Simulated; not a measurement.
# Cu (Fm-3m), comparing deformations

Theory: DFT PBE, scalar-relativistic, plane waves, PAW. The runs took a 420 eV cutoff, a Γ-centred 28×28×28 mesh and Gaussian smearing (0.15 eV). No spin polarisation. Energies are free energies at this smearing, counted from the undisturbed cell; pressure is positive in compression.

Reference structure (relaxed at this level):

```xyz
1
Lattice="0.0000 1.8149 1.8149 1.8149 0.0000 1.8149 1.8149 1.8149 0.0000" Properties=species:S:1:pos:R:3 pbc="T T T"
Cu    0.0000    0.0000    0.0000
```

The cell is strained by ε times a Voigt pattern (xx, yy, zz, yz, xz, xy; engineering shear) with fractional coordinates fixed. τ = (1/V0) dE/dε comes from the stress tensor. Of each scan, only the three points used here are listed.

```
           pattern        ε  τ (GPa)
(0, 0, 0, 0, 0, 1)  -0.0050    -0.42
(0, 0, 0, 0, 0, 1)   0.0000     0.00
(0, 0, 0, 0, 0, 1)   0.0050     0.42
(0, 1, 0, 0, 0, 0)  -0.0100    -1.83
(0, 1, 0, 0, 0, 0)   0.0000     0.03
(0, 1, 0, 0, 0, 0)   0.0050     0.92
```

Problem. Which constants do the scans give, and which deformation costs least for the same size of strain tensor?

Solution. The slope dτ/dε at zero (parabola through three points) is pᵀCp: (0, 0, 0, 0, 0, 1) gives C44 = 84 GPa; (0, 1, 0, 0, 0, 0) gives C11 = 181 GPa. The size of the strain tensor, ε:ε, is ε² times 0.5, 1.0. Per unit of it the stiffnesses are 168, 181 GPa, so (0, 0, 0, 0, 0, 1) is the softest of these: at ε:ε = (1 %)² the quadratic term costs 0.63 meV/atom against 0.68 for the stiffest. These are clamped-ion values.

In a metal these slopes depend on the k mesh and the smearing.

Cost: 14 runs of about 14 core-minutes in all, on Intel Xeon Processor @ 2.50GHz (Skylake/Cascade Lake) (shared hosts).